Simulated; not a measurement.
# LaP: equation of state

How stiff is LaP, and at what volume does the pressure vanish? The cell is scaled evenly, atoms carried along, and solved with LAPW, PAW and all-electron datasets made for the crystal.

Computed with an electronic-structure code (DFT PBE, scalar-relativistic, unless a step's input says otherwise).

### 1 Starting point

Symmetry: Fm-3m, No. 225, cubic system. The conventional cell has a = 6.025 Å, b = 6.025 Å, c = 6.025 Å, α = 90.00°, β = 90.00°, γ = 90.00°. La (site symmetry m-3m) is surrounded by 6 P at 3.01 Å. P (site symmetry m-3m) is surrounded by 6 La at 3.01 Å.

As a file:

```cif
data_structure
_symmetry_space_group_name_H-M 'Fm-3m'
_symmetry_Int_Tables_number 225
_cell_length_a 6.0250
_cell_length_b 6.0250
_cell_length_c 6.0250
_cell_angle_alpha 90.000
_cell_angle_beta 90.000
_cell_angle_gamma 90.000
_cell_volume 218.71
loop_
_atom_site_label
_atom_site_type_symbol
_atom_site_symmetry_multiplicity
_atom_site_Wyckoff_symbol
_atom_site_fract_x
_atom_site_fract_y
_atom_site_fract_z
_atom_site_occupancy
La1 La 4 a 0.00000 0.00000 0.00000 1
P1 P 4 b 0.50000 0.00000 0.00000 1
```

The file gives the conventional cell by its symmetry; the runs use the cell typed in the input.

The cell is a deposited one (Crystallography Open Database entry 1538844); the temperature and pressure of the measurement aren't taken into account, and nothing was relaxed.

Atoms are numbered in the order of the input: La1, P2.

### 2 Volume × 0.96, LAPW

Input file input.yaml:

```yaml
crystal:
  lattice:
    - [0.0, 2.9717855496, 2.9717855496]
    - [2.9717855496, 0.0, 2.9717855496]
    - [2.9717855496, 2.9717855496, 0.0]
  atoms:
    - { symbol: La, position: [0.0, 0.0, 0.0] }
    - { symbol: P, position: [0.5, 0.5, 0.5] }
kpoints:
  mp_grid: { grid: [10, 10, 10] }
scf:
  occupations: { method: fermi_dirac, width: 0.03 }
hamiltonian:
  xc: pbe
  pseudopotentials: { kind: all_electron, lapw: { basis_error: 0.001 } }
output:
  forces: true
  stress: true
  eigenvalues: true
```

Command:

```console
$ dft run input.yaml --threads 1 --pin off --max-ram 2048MiB --backend cpu --events-out ev --progress --plain --runs-dir out
```

What it wrote, shortened:

```text
LAPW: plane waves up to 6.396 Å⁻¹, error target 1.0e-3 eV per atom; small_component_spin mean_spin; P in spheres of 1.331 Å, 13 of its electrons in bands, Dirac shells []; La in spheres of 1.641 Å, 29 of its electrons in bands, Dirac shells []
[...]
Pseudopotentials: kind: all_electron
Pseudopotential: La, LAPW, valence charge 29, Koelling and Harmon's equation, gaussian nucleus
Pseudopotential: P, LAPW, valence charge 13, Koelling and Harmon's equation, gaussian nucleus
Functional definition: PBE
[...]
Crystal: 2 atoms, lattice volume = 52.491 Å³
Basis set: ecut = 155.8407042764744 eV, 259 PW (Γ), exchange–correlation at level 2
Bands: 26, of which v1, the nominal top of the filled ones, is band 21 counted from 1 (20 counted from 0)
Symmetry: 48 space group operations
Space group: Fm-3m (ITA 225), of the structure as read, at distance tolerance 3.7e-5 Å
k-points: 47 of 1000
[...]
SCF iter   1: F=—  HF=-240420.617526 eV  |F-HF|=—  |Δ(HF+E_count)|=         —  Δρ=3.24e-2  dr2=1.21e0  ethr=2.88e-3  ⟨swp⟩=2.0  Hψ=7961  notcnv=0
[...]
the basis was enlarged: its passes take 296.8 KiB over the memory plan, 1 of 1 planned eigensolver slots
[...]
SCF iter   7: F=-240420.325239 eV  HF=-240420.325239 eV  |F-HF|=1.39e-8  |Δ(HF+E_count)|=   6.83e-7  Δρ=4.07e-6  dr2=5.14e-9  ethr=4.89e-10  ⟨swp⟩=3.0  Hψ=4269  notcnv=0
[...]
SCF converged after 7 iterations
Free energy (F): -240420.325239 eV
[...]
E sigma→0 (E₀):  -240420.324778 eV
Entropy (-TS):   -0.000922 eV (-0.461 meV/atom)
Fermi energy:    11.942392 eV
[...]
--- Forces (eV/Å), atoms counted from 1 ---
  atom   1  La    -0.00000000     0.00000000    -0.00000000
  atom   2  P      0.00000000    -0.00000000     0.00000000
[...]
--- Stress (GPa, compression-positive) ---
        4.403181       0.000000       0.000000
        0.000000       4.403181       0.000000
        0.000000       0.000000       4.403181
  P = ⅓ Tr σ = 4.4032 GPa (44.032 kbar)
--- Band table (eV; the first three rows and the last of 47) ---
  k-point 0: bands = ["-246.3481", "-179.9319", "-179.9319", "-179.9319", "-154.5492", "-105.0209", "-105.0209", "-105.0209", "-83.9327", "-83.9327", "-83.9327", "-83.9126", "-83.9126", "-19.6273", "-3.1459", "-3.1459", "-3.1459", "2.7120", "12.0594", "12.0594", "12.0594", "13.7543", [...]
[...]
```

Run time: 8.6 s. Hardware: 1 thread of Arm Neoverse V1, shared host; peak memory 0.29 GiB.

Read from it: pressure 4.40 GPa; no gap.

### 3 Volume × 0.96, PAW

input.yaml, as its differences from that of step 2:

```diff
@@ -14,3 +14,3 @@
   xc: pbe
-  pseudopotentials: { kind: all_electron, lapw: { basis_error: 0.001 } }
+  pseudopotentials: { kind: paw }
 output:
@@ -19 +19,2 @@
   eigenvalues: true
+  efg: { contact_densities: true }
```

Command:

```console
$ dft run input.yaml --threads 1 --pin off --max-ram 2048MiB --backend cpu --events-out ev --progress --plain --runs-dir out
```

What it wrote, shortened:

```text
La: output.efg is read without spin–orbit coupling, which moves field gradients at and beside such atoms by some per cent and up to a factor of two; PAW files take it under magnetization.noncollinear and magnetization.spin_orbit
[...]
Pseudopotentials: kind: paw
Pseudopotential: La, paw, valence charge 11, recommended cutoff 420 eV (normal)
Pseudopotential: P, paw, valence charge 5, recommended cutoff 420 eV (normal)
Functional definition: PBE
[...]
Crystal: 2 atoms, lattice volume = 52.491 Å³
Basis set: ecut = 420 eV, 965 PW (Γ), exchange–correlation on 60×60×60 points (8 copies of the dense FFT grid, shifted against one another)
Bands: 12, of which v1, the nominal top of the filled ones, is band 8 counted from 1 (7 counted from 0)
Symmetry: 48 space group operations
Space group: Fm-3m (ITA 225), of the structure as read, at distance tolerance 3.7e-5 Å
k-points: 47 of 1000
[...]
Fermi energy:    9.436289 eV
[...]
--- Forces (eV/Å), atoms counted from 1 ---
  atom   1  La    -0.00000000     0.00000000     0.00000000
  atom   2  P      0.00000000     0.00000000     0.00000000
[...]
--- Stress (GPa, compression-positive) ---
        4.381720       0.000000      -0.000000
        0.000000       4.381720      -0.000000
       -0.000000       0.000000       4.381720
  P = ⅓ Tr σ = 4.3817 GPa (43.817 kbar)
--- PAW observables at the nuclei: V_zz in 10²¹ V/m², potentials from the cell's mean, atoms counted from 1 ---
  atom   1  La V_zz =    +0.000000   η = 0.0000   by run symmetry: forbidden
            electrostatic potential = -9875.346262 V   contact ρ = 2247074.343728 e/Å³
  atom   2  P  V_zz =    -0.000000   η = 0.0000   by run symmetry: forbidden
            electrostatic potential = -1499.356001 V   contact ρ = 16020.628832 e/Å³
--- Band table (eV; the first three rows and the last of 47) ---
  k-point 0: bands = ["-22.1350", "-5.6524", "-5.6524", "-5.6524", "0.2073", "9.5528", "9.5528", "9.5528", "11.2492", "11.2492", "11.2492", "12.1456"]
[...]
```

Run time: 4.1 s. Hardware: 1 thread of Arm Neoverse V1, shared host; peak memory 0.39 GiB.

In short: pressure 4.38 GPa; no gap.

### 4 Volume × 0.96, crystal datasets

input.yaml, as its differences from that of step 3:

```diff
@@ -14,3 +14,3 @@
   xc: pbe
-  pseudopotentials: { kind: paw }
+  pseudopotentials: { kind: all_electron, datasets: crystal }
 output:
```

Command:

```console
$ dft run input.yaml --threads 1 --pin off --max-ram 2048MiB --backend cpu --events-out ev --progress --plain --runs-dir out
```

What it wrote, shortened:

```text
[...]
La: output.efg is read without spin–orbit coupling, which moves field gradients at and beside such atoms by some per cent and up to a factor of two; PAW files take it under magnetization.noncollinear and magnetization.spin_orbit
[...]
Pseudopotentials: kind: all_electron
Pseudopotential: La, paw, valence charge 11, recommended cutoff 260 eV (normal), Koelling and Harmon's equation, gaussian nucleus
Pseudopotential: P, paw, valence charge 5, recommended cutoff 260 eV (normal), Koelling and Harmon's equation, gaussian nucleus
Functional definition: PBE
[...]
Crystal: 2 atoms, lattice volume = 52.491 Å³
Basis set: ecut = 260 eV, 531 PW (Γ), exchange–correlation on 48×48×48 points (8 copies of the dense FFT grid, shifted against one another)
Bands: 12, of which v1, the nominal top of the filled ones, is band 8 counted from 1 (7 counted from 0)
Symmetry: 48 space group operations
[...]
--- Forces (eV/Å), atoms counted from 1 ---
  atom   1  La    -0.00000000     0.00000000    -0.00000000
  atom   2  P      0.00000000    -0.00000000    -0.00000000
[...]
--- Stress (GPa, compression-positive) ---
        4.403560      -0.000000      -0.000000
       -0.000000       4.403560       0.000000
       -0.000000      -0.000000       4.403560
  P = ⅓ Tr σ = 4.4036 GPa (44.036 kbar)
--- PAW observables at the nuclei: V_zz in 10²¹ V/m², potentials from the cell's mean, atoms counted from 1 ---
  atom   1  La V_zz =    +0.000000   η = 0.0000   by run symmetry: forbidden
            electrostatic potential = -9875.465429 V   contact ρ = 2246646.833432 e/Å³
  atom   2  P  V_zz =    -0.000000   η = 0.0000   by run symmetry: forbidden
            electrostatic potential = -1499.119824 V   contact ρ = 16033.586401 e/Å³
--- Band table (eV; the first three rows and the last of 47) ---
  k-point 0: bands = ["-19.6272", "-3.1458", "-3.1458", "-3.1458", "2.7120", "12.0593", "12.0593", "12.0593", "13.7544", "13.7544"]
[...]
```

Run time: 6.8 s. Hardware: 1 thread of Arm Neoverse V1, shared host; peak memory 0.42 GiB.

Result: pressure 4.40 GPa; no gap.

### 5 Volume × 0.98, LAPW

Input file input.yaml:

```yaml
crystal:
  lattice:
    - [0.0, 2.99228127, 2.99228127]
    - [2.99228127, 0.0, 2.99228127]
    - [2.99228127, 2.99228127, 0.0]
  atoms:
    - { symbol: La, position: [0.0, 0.0, 0.0] }
    - { symbol: P, position: [0.5, 0.5, 0.5] }
kpoints:
  mp_grid: { grid: [10, 10, 10] }
scf:
  occupations: { method: fermi_dirac, width: 0.03 }
hamiltonian:
  xc: pbe
  pseudopotentials: { kind: all_electron, lapw: { basis_error: 0.001 } }
output:
  forces: true
  stress: true
  eigenvalues: true
```

Command:

```console
$ dft run input.yaml --threads 1 --pin off --max-ram 2048MiB --backend cpu --events-out ev --progress --plain --runs-dir out
```

What it wrote, shortened:

```text
LAPW: plane waves up to 6.354 Å⁻¹, error target 1.0e-3 eV per atom; small_component_spin mean_spin; P in spheres of 1.341 Å, 13 of its electrons in bands, Dirac shells []; La in spheres of 1.652 Å, 29 of its electrons in bands, Dirac shells []
[...]
Pseudopotentials: kind: all_electron
Pseudopotential: La, LAPW, valence charge 29, Koelling and Harmon's equation, gaussian nucleus
Pseudopotential: P, LAPW, valence charge 13, Koelling and Harmon's equation, gaussian nucleus
Functional definition: PBE
[...]
Crystal: 2 atoms, lattice volume = 53.584 Å³
Basis set: ecut = 153.81713238200243 eV, 259 PW (Γ), exchange–correlation at level 2
Bands: 26, of which v1, the nominal top of the filled ones, is band 21 counted from 1 (20 counted from 0)
Symmetry: 48 space group operations
Space group: Fm-3m (ITA 225), of the structure as read, at distance tolerance 3.8e-5 Å
k-points: 47 of 1000
[...]
the basis was enlarged: its passes take 286.5 KiB over the memory plan, 1 of 1 planned eigensolver slots
[...]
SCF iter   7: F=-240420.349214 eV  HF=-240420.349214 eV  |F-HF|=1.69e-8  |Δ(HF+E_count)|=   7.66e-7  Δρ=4.36e-6  dr2=6.23e-9  ethr=6.00e-10  ⟨swp⟩=3.0  Hψ=4237  notcnv=0
[...]
SCF converged after 7 iterations
Free energy (F): -240420.349214 eV
[...]
E sigma→0 (E₀):  -240420.348819 eV
Entropy (-TS):   -0.000791 eV (-0.396 meV/atom)
Fermi energy:    11.657283 eV
[...]
--- Forces (eV/Å), atoms counted from 1 ---
  atom   1  La    -0.00000000     0.00000000     0.00000000
  atom   2  P      0.00000000    -0.00000000    -0.00000000
[...]
--- Stress (GPa, compression-positive) ---
        2.650739       0.000000      -0.000000
        0.000000       2.650739       0.000000
       -0.000000       0.000000       2.650739
  P = ⅓ Tr σ = 2.6507 GPa (26.507 kbar)
--- Band table (eV; the first three rows and the last of 47) ---
[... band rows left out ...]
[...]
```

Wall time 8.4 s (1 thread of Arm Neoverse V1, shared host); peak memory 0.28 GiB.

This run gives: pressure 2.65 GPa; no gap.

### 6 Volume × 0.98, PAW

input.yaml, as its differences from that of step 5:

```diff
@@ -14,3 +14,3 @@
   xc: pbe
-  pseudopotentials: { kind: all_electron, lapw: { basis_error: 0.001 } }
+  pseudopotentials: { kind: paw }
 output:
@@ -19 +19,2 @@
   eigenvalues: true
+  efg: { contact_densities: true }
```

Command:

```console
$ dft run input.yaml --threads 1 --pin off --max-ram 2048MiB --backend cpu --events-out ev --progress --plain --runs-dir out
```

What it wrote, shortened:

```text
La: output.efg is read without spin–orbit coupling, which moves field gradients at and beside such atoms by some per cent and up to a factor of two; PAW files take it under magnetization.noncollinear and magnetization.spin_orbit
[...]
Pseudopotentials: kind: paw
Pseudopotential: La, paw, valence charge 11, recommended cutoff 420 eV (normal)
Pseudopotential: P, paw, valence charge 5, recommended cutoff 420 eV (normal)
Functional definition: PBE
[...]
Crystal: 2 atoms, lattice volume = 53.584 Å³
Basis set: ecut = 420 eV, 1067 PW (Γ), exchange–correlation on 60×60×60 points (8 copies of the dense FFT grid, shifted against one another)
Bands: 12, of which v1, the nominal top of the filled ones, is band 8 counted from 1 (7 counted from 0)
Symmetry: 48 space group operations
Space group: Fm-3m (ITA 225), of the structure as read, at distance tolerance 3.8e-5 Å
k-points: 47 of 1000
[...]
Fermi energy:    9.202022 eV
[...]
--- Forces (eV/Å), atoms counted from 1 ---
  atom   1  La    -0.00000000     0.00000000     0.00000000
  atom   2  P      0.00000000    -0.00000000    -0.00000000
[...]
--- Stress (GPa, compression-positive) ---
        2.630582       0.000000       0.000000
       -0.000000       2.630582      -0.000000
        0.000000      -0.000000       2.630582
  P = ⅓ Tr σ = 2.6306 GPa (26.306 kbar)
--- PAW observables at the nuclei: V_zz in 10²¹ V/m², potentials from the cell's mean, atoms counted from 1 ---
  atom   1  La V_zz =    +0.000000   η = 0.0000   by run symmetry: forbidden
            electrostatic potential = -9874.927905 V   contact ρ = 2247073.757515 e/Å³
  atom   2  P  V_zz =    -0.000000   η = 0.0000   by run symmetry: forbidden
            electrostatic potential = -1499.018719 V   contact ρ = 16020.593589 e/Å³
--- Band table (eV; the first three rows and the last of 47) ---
  k-point 0: bands = ["-22.4587", "-5.9781", "-5.9781", "-5.9781", "0.0047", "9.3039", "9.3039", "9.3039", "11.0076", "11.0076", "11.0076", "11.8780"]
[...]
```

Run time: 4.1 s. Hardware: 1 thread of Arm Neoverse V1, shared host; peak memory 0.4 GiB.

Read from it: pressure 2.63 GPa; no gap.

(Part 1 of 2 ends here.)
